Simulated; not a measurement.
# How far is PAW off for CuI?

```yaml
crystal:
  lattice:
    - [4.31000, 0.00000, 0.00000]
    - [-2.15500, 3.73257, 0.00000]
    - [0.00000, 0.00000, 7.16090]
  atoms:
    - { symbol: Cu, position: [0.33333, 0.66667, 0.00000] }
    - { symbol: Cu, position: [0.66667, 0.33333, 0.50000] }
    - { symbol: I, position: [0.33333, 0.66667, 0.38500] }
    - { symbol: I, position: [0.66667, 0.33333, 0.88500] }
```

Atoms are numbered in the order listed.

The cell is COD entry 9008867, as deposited and not checked against the literature; nothing was relaxed. The listed cell was then made from it by scaling, straining or moving an atom.

Spin–orbit coupling is left out, though it moves levels of the heavy atoms by tenths of an eV or more.

All numbers are computed: DFT, PBE, PAW with the program's default frozen-core files, scalar-relativistic; DFT, PBE, all-electron LAPW, scalar-relativistic.

For PAW: a Γ-centred 11×11×6 k mesh, Fermi–Dirac smearing of 0.03 eV, cutoff 420 eV, no spin polarisation. LAPW targets a basis error of 1 meV/atom. The runs share mesh, smearing and spin set-up. Plane-wave (PAW) pressures include the program's estimate of the Pulay term.

Stress and pressure are positive in compression.

PAW results:

```json
{"quantity": "pressure (GPa)", "PAW": "-0.70"}
{"quantity": "stress xx (GPa)", "PAW": "-0.27"}
{"quantity": "stress zz (GPa)", "PAW": "-1.56"}
{"quantity": "force on Cu1, z (eV/Å)", "PAW": "0.149"}
{"quantity": "force on I3, z (eV/Å)", "PAW": "-0.149"}
{"quantity": "band gap (eV)", "PAW": "1.072"}
```

**Question.** What does full-potential LAPW give for the same quantities?

**Answer.** 
```json
{"quantity": "pressure (GPa)", "LAPW": "-0.69"}
{"quantity": "stress xx (GPa)", "LAPW": "-0.26"}
{"quantity": "stress zz (GPa)", "LAPW": "-1.55"}
{"quantity": "force on Cu1, z (eV/Å)", "LAPW": "0.149"}
{"quantity": "force on I3, z (eV/Å)", "LAPW": "-0.149"}
{"quantity": "band gap (eV)", "LAPW": "1.071"}
```

Cost: of two timed runs behind this (inputs of 4 atoms), the shorter took 47 s of wall time and the longer 4.6 min, on one thread of Arm Neoverse V1. Launch command: `dft run input.yaml --threads 1 --pin off --max-ram 4096MiB --backend cpu --events-out ev --progress --plain --runs-dir out`. The hosts were shared, so the times are rough. The program was a development build.
